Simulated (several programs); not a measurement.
## BAsO₄ (I-4) from semi-empirical methods to plane-wave DFT

A 6-atom cell of BAsO₄ started from a crystallographic database, relaxed with r2SCAN in the unnamed code, was computed with several methods. It is tetragonal, I-4 (No. 82); conventional cell a = 4.485 Å, c = 6.813 Å, 11.42 Å³ an atom. Around B lie 4 O at 1.47 Å; around As lie 4 O at 1.69 Å; around O lie 1 B at 1.47 Å and 1 As at 1.69 Å. The values are computed, spin-unpolarised, and not measurements.

```
B As O
1.0
    -2.24257    2.24257    3.40663
     2.24257   -2.24257    3.40663
     2.24257    2.24257   -3.40663
B As O
1 1 4
Direct
  0.75000 0.25000 0.50000
  0.00000 0.00000 0.00000
  0.40798 0.29050 0.43342
  0.70950 0.14292 0.11748
  0.85708 0.97456 0.56658
  0.02544 0.59202 0.88252
```

Gaps and times are for a single point on this cell; volume and bulk modulus come from each method's own relaxation or energy curve at fixed shape, which is too stiff where a cell has free coordinates or axes. Times are rough, from shared hosts (AMD EPYC 7R13 Processor; Arm Neoverse V2; NVIDIA H100 80GB HBM3). A double dagger marks a value from a curve with shape and coordinates held. PM6 (MOPAC), PM7 (MOPAC), GFN1-xTB (tblite), GFN2-xTB (tblite) treat a cluster of cells at its zone centre, which samples few k points: where these miss a band edge, the gap comes out too large for that reason alone. Gaps from k meshes are read at a limited set of points (mesh, symmetry points, PBE's band edges), so each method's own least gap may be somewhat smaller. xTB and the PM methods were fitted mostly to molecules, and can miss a solid's gap by electronvolts. Minimal bases can be far off for gaps. Times of the plane-wave ladder aren't listed, since it ran on unlike processors and cards. GLLB-SC's gap includes the derivative discontinuity. d marks a direct gap, i an indirect one (no mark: not told apart), a dash a value that wasn't computed or didn't pass its checks.

| method | kind | gap (eV) | own volume (Å³/atom) | bulk modulus (GPa) | atoms computed | processor time |
| --- | --- | --- | --- | --- | --- | --- |
| PBEsol | semilocal | – | 11.54 | – | 6 | – |
| light PBE (260 eV and a coarse mesh) | light plane-wave | 4.74 i | – | – | 6 | 1.8 s |
| GFN1-xTB (tblite) | tight binding | 7.66 | 11.50‡ | 169‡ | cluster | – |
| PM7 (MOPAC) | semi-empirical | 9.91 | 11.85‡ | 195‡ | cluster | – |
| GFN2-xTB (tblite) | tight binding | 6.11 | 11.40‡ | 157‡ | cluster | – |
| PM6 (MOPAC) | semi-empirical | 9.99 | – | – | cluster | – |
| LDA | semilocal | 4.69 i | 11.07 | – | 6 | – |
| PBE/SZV (CP2K) | small basis | 4.35 i | – | – | 6 | – |
| PBE | semilocal | 4.86 i | 11.97 | 163‡ | 6 | – |
| PBE/DZVP (CP2K) | small basis | 5.14 i | 12.10‡ | 153‡ | 6 | – |
| r2SCAN | semilocal | 5.52 i | 11.42 | 189‡ | 6 | – |
| GLLB-SC (GPAW) | model potential | 7.75 | – | – | 6 | – |
| PBE+SOC | semilocal | 4.86 i | – | – | 6 | – |
| r2SCANh | hybrid | 6.52 i | – | – | 6 | – |
| HSE06 | hybrid | 6.86 i | – | – | 6 | – |
| PBE0 | hybrid | 7.63 i | – | – | 6 | – |
| DDH-PBE0 | hybrid | 8.59 i | – | – | 6 | – |

Against HSE06 (6.86 eV) and with closed or daggered gaps left aside, the nearest gap at the points sampled is that of r2SCANh (-0.34 eV) and the farthest that of PM6 (MOPAC) (+3.13 eV). HSE06 is only a yardstick of convenience: for gaps this wide it usually falls short of measured ones, so a larger value can be the better one.

Volumes against r2SCAN's: PBEsol +1.0 %, LDA -3.1 %, PBE +4.8 %.

Only the rows marked +SOC include spin-orbit coupling.
